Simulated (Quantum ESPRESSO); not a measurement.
Crystal: SiO2.

```
Si O
1.0
     4.91497    0.00000    0.00000
    -2.45748    4.25649    0.00000
     0.00000    0.00000    5.43130
Si O
3 6
Direct
  0.46891 0.00000 0.33333
  0.00000 0.46891 0.66667
  0.53109 0.53109 0.00000
  0.85583 0.58661 0.88178
  0.73078 0.14417 0.54844
  0.41339 0.26922 0.21511
  0.14417 0.73078 0.45156
  0.58661 0.85583 0.11822
  0.26922 0.41339 0.78489
```

The cell comes from a database or a generator and needn't be the stable form of this composition.

- Program: Quantum ESPRESSO 7.5
- Task: single point
- Functional: PBE
- Potentials or basis: SSSP 1.3 efficiency PBE
- Cutoff: 748 eV
- Density cutoff: 5987 eV
- k mesh: 6 × 6 × 5
- Occupations: fermi-dirac, width 0.05 eV
- Spin: no spin polarisation

On this cell: pressure 6.0 GPa; largest force 0.314 eV/Å; band gap on the k mesh 5.95 eV, indirect (least direct gap 6.26 eV).

The same run follows on a disturbed copy (atoms moved at random, drawn with an rms of 0.05 Å):

```
Si O
1.0
     4.91497    0.00000    0.00000
    -2.45748    4.25649    0.00000
     0.00000    0.00000    5.43130
Si O
3 6
Direct
  0.47258 0.00540 0.33255
  0.99837 0.47103 0.66430
  0.52779 0.53689 0.00276
  0.85753 0.60656 0.88538
  0.73066 0.14649 0.54703
  0.40259 0.26428 0.21508
  0.14973 0.72301 0.44494
  0.58375 0.85276 0.12073
  0.26534 0.40471 0.78643
```

What does the disturbed cell give?

The energy moves by +14.6 meV/atom; pressure 5.4 GPa; largest force 2.002 eV/Å; band gap on the k mesh 5.84 eV, indirect (least direct gap 6.14 eV).

Forces in eV/Å, atoms in the order of the input:
```
Si  -0.562 -0.426 -0.160
Si   0.035  0.503  1.542
Si   0.443 -1.551 -0.427
O    1.470 -0.565 -1.235
O    0.195 -0.117  0.488
O   -0.077  0.407 -0.109
O   -0.447  0.181  0.034
O   -0.241  1.458  0.228
O   -0.817  0.111 -0.362
```

Stress tensor (GPa, compression positive):
```
4.17 0.53 0.81
0.53 7.50 0.83
0.81 0.83 4.47
```

Caveats: an odd mesh through Γ misses points on the zone boundary, where band edges often lie.

Of two timed runs behind this (PBE single point; inputs of 9 atoms), the shorter needed 2.4 min of wall time and the longer 5.1 min, on one thread of Arm Neoverse V1 or Arm Neoverse V2. Launch command of the longer: `OMP_NUM_THREADS=1 pw.x -in pw.in > pw.out`. The hosts were shared, so the times are rough.
